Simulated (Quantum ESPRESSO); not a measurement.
The system is TlBr.

```
Tl Br
1.0
     0.00000    3.34204    3.34204
     3.34204    0.00000    3.34204
     3.34204    3.34204    0.00000
Tl Br
1 1
Direct
  0.00000 0.00000 0.00000
  0.50000 0.50000 0.50000
```

The cell comes from a database or a generator and needn't be the stable form of this composition.

```yaml
Program: Quantum ESPRESSO 7.5
Task: single point
Functional: PBE
Potentials_or_basis: SSSP 1.3 efficiency PBE
Cutoff: 748 eV
Density_cutoff: 5987 eV
k_mesh: 7 × 7 × 7
Occupations: fermi-dirac, width 0.05 eV
Spin: no spin polarisation
```

On this cell: pressure 0.6 GPa; largest force zero by symmetry; band gap on the k mesh 2.44 eV, direct.

The same run follows on a disturbed copy (atoms moved at random, drawn with an rms of 0.05 Å):

```
Tl Br
1.0
     0.00000    3.34204    3.34204
     3.34204    0.00000    3.34204
     3.34204    3.34204    0.00000
Tl Br
1 1
Direct
  0.00251 0.00106 0.99407
  0.48750 0.50666 0.49546
```

Question: What does the disturbed cell give?

Answer: The energy moves by +0.6 meV/atom; pressure 0.6 GPa; largest force 0.038 eV/Å; band gap on the k mesh 2.44 eV, direct.

Forces in eV/Å, atoms in the order of the input:
```
Tl   0.015 -0.029 -0.020
Br  -0.015  0.029  0.020
```

Caveats: spin-orbit coupling is left out, which as a rule narrows the gap of such compounds by several tenths of an eV; an odd mesh through Γ misses points on the zone boundary, where band edges often lie.

Of two timed runs behind this (PBE single point; inputs of 2 atoms), the shorter needed 45 s of wall time and the longer 4.2 min, on one thread of Arm Neoverse V1. Launch command: `OMP_NUM_THREADS=1 pw.x -in pw.in > pw.out`. The hosts were shared with other jobs.
